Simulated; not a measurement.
**H4BrN: the band gap up the ladder of functionals**

The task here is to estimate one member of a computed series from the others.

Program: an electronic-structure code. PAW datasets, plane waves. Computed at 0 K without zero-point motion; spin polarisation is off.

## Starting point

The cell was relaxed beforehand with r2SCAN+rVV10.

It is tetragonal, P4/nmm (No. 129); a = 5.663 Å, c = 4.021 Å in the conventional setting, 10.74 Å³ an atom. Around H lie 1 N at 1.03 Å; around Br lie 4 H at 2.39 Å; around N lie 4 H at 1.03 Å.

Coordinates:

```
H Br N
1.0
     5.66278    0.00000    0.00000
     0.00000    5.66278    0.00000
     0.00000    0.00000    4.02070
H Br N
8 2 2
Direct
  0.00000 0.85092 0.85195
  0.00000 0.14908 0.85195
  0.35092 0.50000 0.85195
  0.64908 0.50000 0.85195
  0.14908 0.00000 0.14805
  0.50000 0.64908 0.14805
  0.50000 0.35092 0.14805
  0.85092 0.00000 0.14805
  0.00000 0.50000 0.52178
  0.50000 0.00000 0.47822
  0.00000 0.00000 0.00000
  0.50000 0.50000 0.00000
```

The first run:

The input, input.yaml:

```yaml
crystal:
  lattice:
    - [5.6627839553, 0.0, 0.0]
    - [0.0, 5.6627839553, 0.0]
    - [0.0, 0.0, 4.0207019858]
  atoms:
    - { symbol: H, position: [0.0, 0.8509200605, 0.8519481509] }
    - { symbol: H, position: [0.0, 0.1490799395, 0.8519481509] }
    - { symbol: H, position: [0.3509200605, 0.5, 0.8519481509] }
    - { symbol: H, position: [0.6490799395, 0.5, 0.8519481509] }
    - { symbol: H, position: [0.1490799395, 0.0, 0.1480518491] }
    - { symbol: H, position: [0.5, 0.6490799395, 0.1480518491] }
    - { symbol: H, position: [0.5, 0.3509200605, 0.1480518491] }
    - { symbol: H, position: [0.8509200605, 0.0, 0.1480518491] }
    - { symbol: Br, position: [0.0, 0.5, 0.5217821756] }
    - { symbol: Br, position: [0.5, 0.0, 0.4782178244] }
    - { symbol: "N", position: [0.0, 0.0, 0.0] }
    - { symbol: "N", position: [0.5, 0.5, 0.0] }
kpoints:
  mp_grid: { grid: [4, 4, 6] }
  band_path:
    path:
      - [[0.0, 0.0, 0.0], [1.629265136405e-51, 0.5, 0.0], [0.5, 0.5, 0.0], [0.0, 0.0, 0.0], [0.0, 0.0, 0.5], [1.629265136405e-51, 0.5, 0.5], [0.5, 0.5, 0.5], [0.0, 0.0, 0.5]]
      - [[1.629265136405e-51, 0.5, 0.0], [1.629265136405e-51, 0.5, 0.5]]
      - [[0.5, 0.5, 0.0], [0.5, 0.5, 0.5]]
    npoints: 10
hamiltonian:
  xc: pbe
scf:
  occupations: { method: fermi_dirac, width: 0.02 }
  n_extra_bands: 7
output:
  forces: true
  stress: true
  eigenvalues: true
  write_density: true
  write_potential: true
  elf: true
  volumetric_format: npy
```

Steps of the session up to this table: PBE band path; r2SCAN at the same geometry; HSE06 at the same geometry; PBE+SOC at the same geometry; PBE0 at the same geometry.

One of the session's tables, all rows but one given; the rest of the session is left out.

| level | gap (eV) |
| --- | --- |
| PBE | 4.37 |
| r2SCAN | ? |
| HSE06 | 5.60 |
| PBE+SOC | 4.27 |
| PBE0 | 6.30 |

**Question.** Estimate the row for r2SCAN.

**Answer.** gap (eV): 4.95. In the column «gap (eV)» it lies between PBE (4.37) and HSE06 (5.60).

Meshes: PBE 4×4×6, r2SCAN 4×4×6, HSE06 4×4×4, PBE+SOC 4×4×6, PBE0 4×4×4

PBE reaches 78 % of the HSE06 value, and r2SCAN 89 %. PBE0 lies 0.71 eV above HSE06, which differs from it by screening the long-range exchange.

Limits of these values: Warnings in the runs' records: stress scf threshold loose, stress exchange threshold loose.

Timing: 5 timed runs behind this (inputs of 12 atoms) needed 16 to 82 s of wall time each (median 31 s), on one NVIDIA H100 GPU, with 2 threads of AMD EPYC 7R13 (Zen 3). Of these: r2SCAN single point, 16 s; PBE band structure, 17 s; PBE0 single point, 42 s; HSE06 single point, 82 s. The times give a sense of scale, and aren't a controlled comparison. The hosts were shared, and the program was a development build.
